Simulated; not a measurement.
## Te2W: what changed settings do

The reference input for the program (plane-wave DFT with PAW):

```yaml
crystal:
  lattice:
    - [3.560595159, 0.0, 0.0]
    - [-1.7802975795, 3.0835658603, 0.0]
    - [0.0, 0.0, 17.38239018]
  atoms:
    - { symbol: Te, position: [0.33333333, 0.66666667, 0.89683313] }
    - { symbol: Te, position: [0.33333333, 0.66666667, 0.10316687] }
    - { symbol: W, position: [0.0, 0.0, 0.0] }
basis:
  ecutwfc: 420
kpoints:
  mp_grid: { grid: [6, 6, 1] }
hamiltonian:
  xc: pbe
scf:
  occupations: { method: gaussian, width: 0.1 }
output:
  forces: true
  stress: true
  eigenvalues: true
```

Command:

```bash
dft run input.yaml --threads 1 --pin off --max-ram 1331MiB --backend cpu --events-out ev --progress --plain --runs-dir out
```

The run converges in 7 SCF iterations on 7 irreducible k-points: pressure 0.49 GPa, largest force 0.291 eV/Å, gap on the sampled k-points 1.02 eV.

Settings here are deliberately varied, not converged. Each trial's input is given as a difference from the reference's; energies are extrapolated to zero smearing where there is one, and pressure is positive in compression. Charged cells sit in a uniform background, and their pressures hang on that convention.

Trial 1:

```diff
 basis:
-  ecutwfc: 420
+  ecutwfc: 260
 kpoints:
-  mp_grid: { grid: [6, 6, 1] }
+  mp_grid: { grid: [3, 3, 1], shift: [0.25, 0.25, 0.25] }
 scf:
-  occupations: { method: gaussian, width: 0.1 }
+  occupations: { method: fixed }
+  n_extra_bands: 20
```

What happens?

The run converges in 7 SCF iterations on 6 irreducible k-points: energy 470 meV per atom above the reference, pressure 0.72 GPa, largest force 0.458 eV/Å, gap on the sampled k-points 1.75 eV. It warns that the cutoff lies under the recommended one, 420 eV for these potentials; that the mesh lowers the symmetry.

Trial 2:

```diff
 crystal:
   atoms:
-    - { symbol: W, position: [0.0, 0.0, 0.0] }
+    - { symbol: W, position: [0.0, 0.0, 0.0], spin: 0.1 }
 basis:
-  ecutwfc: 420
+  ecutwfc: 270
 hamiltonian:
-  xc: pbe
+  xc: pbesol
 scf:
+  lower_state_search: "off"
+  max_iter: 77
 output:
+  populations: true
+magnetization:
+  spin_polarized: true
+md:
+  timestep: 3.0
+  n_steps: 4
+  ensemble: berendsen
+  temperature: 2500
+  initial_velocities: maxwell_boltzmann
+  seed: 8
```

What does the program give?

The program refuses the input:

```text
Error: YAML parse error: error: line 30 column 13: unknown variant `berendsen`, expected one of nve, nve_milne, nvt_langevin, nvt_nose_hoover, npt_langevin
```

Next try, with these keys changed back:

```diff
-md:
-  timestep: 3.0
-  n_steps: 4
-  ensemble: berendsen
-  temperature: 2500
-  initial_velocities: maxwell_boltzmann
-  seed: 8
```

The run converges in 14 SCF iterations on 7 irreducible k-points: pressure -0.85 GPa, largest force 0.066 eV/Å, gap on the sampled k-points 1.01 eV, cell moment 0.00 μB. It warns that the cutoff lies under the recommended one, 420 eV for these potentials; that the starting moments were lost.

Trial 3:

```diff
 basis:
-  ecutwfc: 420
+  ecutwfc: "23 Ry"
 hamiltonian:
-  xc: pbe
+  xc: pw92
 scf:
+  mixing: { algorithm: anderson, ndim: 4, preconditioner: none }
+  initial_density: { chi_scale: 0, normalization: atom }
+  max_iter: 65
 output:
+  populations: true
```

What does the program give?

The run converges in 10 SCF iterations on 7 irreducible k-points: pressure -1.74 GPa, largest force 0.391 eV/Å, gap on the sampled k-points 1.01 eV. It warns that the cutoff lies under the recommended one, 420 eV for these potentials.

Trial 4:

```diff
+total_charge: 0.5
 basis:
-  ecutwfc: 420
+  ecutwfc: 270
+  ecutrho_ratio: 5
 kpoints:
-  mp_grid: { grid: [6, 6, 1] }
+  mp_grid: { kspacing: 0.95 }
 hamiltonian:
-  xc: pbe
+  xc: pbesol
 scf:
-  occupations: { method: gaussian, width: 0.1 }
+  occupations: { method: methfessel_paxton, width: 0.07 }
+  lower_state_search: "off"
 output:
+  populations: true
```

What happens?

The run converges in 10 SCF iterations on 3 irreducible k-points: pressure -0.56 GPa (with the neutralising background of the charged cell), largest force 0.287 eV/Å, no gap. It warns that the cutoff lies under the recommended one, 420 eV for these potentials.

Trial 5 (origin moved):

```diff
 crystal:
   atoms:
-    - { symbol: Te, position: [0.33333333, 0.66666667, 0.89683313] }
-    - { symbol: Te, position: [0.33333333, 0.66666667, 0.10316687] }
-    - { symbol: W, position: [0.0, 0.0, 0.0] }
+    - { symbol: Te, position: [0.5313333333, 1.3326666667, 1.68283313] }
+    - { symbol: Te, position: [0.5313333333, 1.3326666667, 0.88916687] }
+    - { symbol: W, position: [0.198, 0.666, 0.786], spin: 1.0 }
 kpoints:
-  mp_grid: { grid: [6, 6, 1] }
+  mp_grid: { kspacing: 0.7 }
+  band_path: { path: [VBM, CBM], npoints: 5 }
 hamiltonian:
-  xc: pbe
+  xc: lda
 scf:
+  lower_state_search: "off"
 output:
+  populations: true
+magnetization:
+  spin_polarized: true
```

What does the program give?

The run converges in 15 SCF iterations on 3 irreducible k-points: pressure -1.94 GPa, largest force 0.612 eV/Å, gap on the sampled k-points 0.97 eV, cell moment 0.00 μB. It warns that the starting moments were lost.

Trial 6:

```diff
 hamiltonian:
+  hubbard: { sites: [{ species: Te, l: d }], projectors: ortho-atomic }
 scf:
+  max_iter: 93
```

How does this run end?

The program refuses the input:

```text
Error: inconsistent input (hamiltonian.hubbard.sites[].u_eff, hamiltonian.hubbard.sites[].u, hamiltonian.hubbard.sites[].exx): hamiltonian.hubbard: each entry needs `u_eff:` (Dudarev), `u:` and optionally `j:` (Liechtenstein), or `exx:` (on-site exact exchange)
```

Trial 7:

```diff
 basis:
-  ecutwfc: 420
+  ecutwfc: "39 Ry"
 hamiltonian:
-  xc: pbe
+  xc: rpbe
 scf:
-  occupations: { method: gaussian, width: 0.1 }
+  occupations: { method: fermi_dirac, width: 0.052 }
```

How does this run end?

The run converges in 7 SCF iterations on 7 irreducible k-points: pressure 1.18 GPa, largest force 0.472 eV/Å, gap on the sampled k-points 1.02 eV. Forces of RPBE on these PAW sets can be off by 10 %.

Trial 8:

```diff
 basis:
+  ecutrho_ratio: 3
 hamiltonian:
-  xc: pbe
+  xc: pbesol
```

What happens?

The run converges in 7 SCF iterations on 7 irreducible k-points: pressure -0.97 GPa, largest force 0.122 eV/Å, gap on the sampled k-points 1.01 eV. It warns that the density cutoff lies under the recommended one.

Wall time of the runs with 3 atoms in the input, where recorded: PBE single point (2 runs), 4.7 to 7 s each; PBEsol single point (3 runs), 5.2 to 13 s each; RPBE single point, 10 s; LDA single point (2 runs), 7 to 27 s each. They ran on one thread (processor not recorded). The times give a sense of scale, and aren't a controlled comparison. The program was a development build.
